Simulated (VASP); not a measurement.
Something may be wrong with this VASP 6.6.1 calculation of SrO.

POSCAR

```
SrO
1.0
    0.0000000000      2.6886857003      2.6886857003
    2.6886857003      0.0000000000      2.6886857003
    2.6886857003      2.6886857003      0.0000000000
Sr O
1 1
Cartesian
    2.6886857003      2.6886857003      2.6886857003
    0.0000000000      0.0000000000      0.0000000000
```

Contents of INCAR.step1:

```
SYSTEM = SrO
  PREC = Accurate
  ENCUT = 520
  ISMEAR = 0
  SIGMA = 0.05
  LREAL = .False.
  LASPH = .True.
  NELM = 51
  ALGO = Normal
  ISIF = 2
  LWAVE = .False.
  LCHARG = .False.
  GGA = PE
  LEPSILON = .True.
  EDIFF = 1E-8
```

File KPOINTS.step1:

```
Automatic mesh
0
G
  9 9 9
  0 0 0
```

The input INCAR.step2:

```
SYSTEM = SrO
  PREC = Accurate
  ENCUT = 520
  EDIFF = 1E-13
  ISMEAR = 0
  SIGMA = 0.05
  LREAL = .False.
  LASPH = .True.
  NELM = 51
  ALGO = Normal
  ISIF = 2
  LWAVE = .False.
  LCHARG = .False.
  METAGGA = R2SCAN
  LHFCALC = .True.
  AEXX = 0.2633
  LMIXTAU = .True.
  PRECFOCK = Fast
  HFRCUT = -1
  LCALCEPS = .True.
```

The input KPOINTS.step2:

```
regular mesh
0
Gamma
  5 5 5
  0 0 0
```

Potentials or basis: VASP PAW PBE potentials, release 64 (Sr_sv, O).

Command:

```bash
$ cat potpaw_PBE.64/Sr_sv/POTCAR potpaw_PBE.64/O/POTCAR > POTCAR
$ cp INCAR.step1 INCAR
$ cp KPOINTS.step1 KPOINTS
$ mpirun -np 1 vasp_std > vasp.out
$ cp INCAR.step2 INCAR
$ cp KPOINTS.step2 KPOINTS
$ mpirun -np 1 vasp_std > vasp.out
```

OUTCAR:

```text
SYSTEM = SrO
   PREC = Accurate
   ENCUT = 520
   EDIFF = 1E-13
   ISMEAR = 0
   LREAL = .False.
   LASPH = .True.
   NELM = 51
   ISIF = 2
   METAGGA = R2SCAN
   LHFCALC = .True.
   AEXX = 0.2633
   PRECFOCK = Fast

 ion  position               nearest neighbor table
   1  0.500  0.500  0.500-   2 2.69   2 2.69   2 2.69   2 2.69   2 2.69   2 2.69
   2  0.000  0.000  0.000-   1 2.69   1 2.69   1 2.69   1 2.69   1 2.69   1 2.69

  LATTYP: Found a face centered cubic cell.
 ALAT       =     5.3773714006

  Lattice vectors:

 A1 = (   0.0000000000,   2.6886857003,   2.6886857003)
 A2 = (   2.6886857003,   0.0000000000,   2.6886857003)
 A3 = (   2.6886857003,   2.6886857003,   0.0000000000)

[... 129 lines left out ...]
   IMIX   =      1    mixing-type and parameters
     AMIX     =   0.40;   BMIX     =  1.00
     AMIX_MAG =   1.60;   BMIX_MAG =  1.00
  volume/ion in A,a.u.               =      19.44       131.16
  Fermi-wavevector in a.u.,A,eV,Ry     =   1.217769  2.301249 20.176902  1.482960
  Thomas-Fermi vector in A             =   2.353078
   LORBIT       =      0    0 simple, 1 ext, 2 COOP (PROOUT), +10 PAW based schemes
   METAGGA = R2SCAN    functional components
   LHFCALC =     T    Hartree Fock is set to
   PRECFOCK=fast      Normal, Fast or Accurate (Low or Medium for compatibility)
   ENCUT4O =  -1.0   cutoff for four orbital integrals eV
   NKREDX  =     1    reduce k-point grid by
   NKREDY  =     1    reduce k-point grid by
   NKREDZ  =     1    reduce k-point grid by
   AEXX    =    0.2633 exact exchange contribution
   HFSCREEN=    0.0000 screening length (either q_TF or 0.3 A-1)
   HFSCREENC=   0.0000 screening length for correlation (either q_TF or 0.3 A-1)
   ENCUTFOCK=  -1.0 apply spherical cutoff to Coloumb kernel
   IVDW    =     0    specifies the selected vdW correction
   LEPSILON=     F    determine dielectric tensor
   LRPA    =     F    only Hartree local field effects (RPA)
   LRPA       =     F
 non-spin polarized calculation
 Gauss-broadening in eV      SIGMA  =   0.05
  energy-cutoff  :      520.00
  volume of cell :       38.87
 maximum number of plane-waves:      1059
  NGX = 16; NGY = 16; NGZ = 16

 number of electron      16.0000001 magnetization

 Free energy of the ion-electron system (eV)
  ---------------------------------------------------
  ext. energy  EPLUGINS =         0.00000000
  ---------------------------------------------------
  free energy    TOTEN  =       -25.93063574 eV

  energy without entropy =      -25.93063574  energy(sigma->0) =      -25.93063574

------------------------ aborting loop because hard stop was set ---------------------------------------
```

On the terminal:

```text
POSCAR found type information on POSCAR SrO
[... 36 lines left out ...]
 -----------------------------------------------------------------------------
```

Q: Diagnose the run.

A: The calculation hadn't finished when its time ran out. The input holds a flaw that was put in on purpose: threshold below the noise (EDIFF = 1e-13).

The VASP run behind this (2 atoms in its input) was stopped at its time limit after 9.3 min of wall time on one MPI rank of AMD EPYC 9R45 (Zen 5). The host was shared with other jobs, which can slow a run.
